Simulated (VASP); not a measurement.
A run of VASP 6.6.1 is set up as follows.

Contents of INCAR:

```
PREC = Accurate
ENCUT = 520
EDIFF = 1E-6
ISMEAR = 0
SIGMA = 0.019000000000000003
LREAL = False
LASPH = True
NELM = 60
ALGO = Normal
ISIF = 2
LWAVE = False
LCHARG = False
GGA = PE
NBANDS = 26
```

The input KPOINTS:

```
Automatic mesh
0
Gamma
  8 8 4
```

The input POSCAR:

```
GaP
1.0
    3.8417188846      0.0000000000      0.0000000000
   -1.9208594423      3.3270261483      0.0000000000
    0.0000000000      0.0000000000      6.3329327300
Ga P
2 2
Direct
    0.3333333333      0.6666666667      0.0000544900
    0.6666666667      0.3333333333      0.5000544900
    0.3333333333      0.6666666667      0.3739455100
    0.6666666667      0.3333333333      0.8739455100
```

Potentials or basis: VASP PAW PBE potentials, release 64 (Ga_d, P).

Launch:

```console
$ cat potpaw_PBE.64/Ga_d/POTCAR potpaw_PBE.64/P/POTCAR > POTCAR
$ mpirun -np 1 vasp_std > vasp.out
```

Task: What does it give for the band gap on the k mesh?

Result: 1.37 eV, direct.

Task: What does it give for the pressure?

Result: 2.4 GPa.

Forces on the atoms (eV/Å):
```
Ga   0.000  0.000  0.002
Ga   0.000  0.000  0.002
P    0.000  0.000 -0.002
P    0.000  0.000 -0.002
```

A k mesh can miss the band edges. As with any semilocal functional, this PBE gap is likely too small.

Cost: the PBE single point behind this (4 atoms in its input) took 35 s on one MPI rank of Intel Xeon Platinum 8488C (Sapphire Rapids). The host was shared with other jobs.
